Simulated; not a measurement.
**Y3Mg: what symmetry allows forces and stress to be**

```xyz
4
Lattice="-0.0855 3.9954 3.9978 3.8386 0.0712 3.8411 3.9099 3.9099 0.0000" Properties=species:S:1:pos:R:3 pbc="T T T"
Y     3.8234    3.9964    3.9241
Y     1.9140    1.9959    1.9651
Y     5.7380    5.9916    5.9104
Mg    0.0191   -0.0191   -0.0413
```

Theory: DFT PBE, scalar-relativistic, plane waves, PAW.

Plane waves to 420 eV, a k mesh through Γ of 8×8×8 on the computed 4-atom cell and Gaussian smearing (0.10 eV); no spin polarisation.

This distorted cell has space group Cm, with 2 operations.

Question: Without a calculation: in which directions can each atom feel a force?

Answer: A force must be left unchanged by every operation that keeps its atom in place, so it lies in the space that those operations leave fixed. Atoms that the group maps onto each other feel forces of one size.
```
atom site symmetry operations at the site equivalent to atom allowed force (Cartesian)
  Y1              m                       2                   1  in the plane normal to (0.71, 0.71, 0.00)
  Y2              m                       2                   2  in the plane normal to (0.71, 0.71, 0.00)
  Y3              m                       2                   3  in the plane normal to (0.71, 0.71, 0.00)
 Mg4              m                       2                   4  in the plane normal to (0.71, 0.71, 0.00)
```

That leaves 8 independent force components of 12, tied by 2 conditions that the forces sum to zero, so 6 remain. A relaxation in this cell that keeps the symmetry moves the atoms in these directions alone.

Question: And the stress tensor?

Answer: It must be invariant under the point group, which leaves 4 independent components: xx = yy. Further linear relations between components hold in this frame.

Question: Do the computed values obey this?

Answer: Yes. Forces (eV/Å):
```
Y1   0.017 -0.017  0.052
Y2   0.047 -0.047 -0.078
Y3  -0.022  0.022 -0.118
Mg4 -0.043  0.043  0.144
```

Stress (GPa, compression positive, xx yy zz yz xz xy): 0.04 0.04 0.05 -1.41 1.41 -0.02. The program imposes the same operations on density, forces and stress, so this confirms the analysis and is no independent test of the calculation.

Cost: the PBE single point behind this (4 atoms in its input) needed 39 s (wall time) on one thread (processor not recorded). The program was a development build.
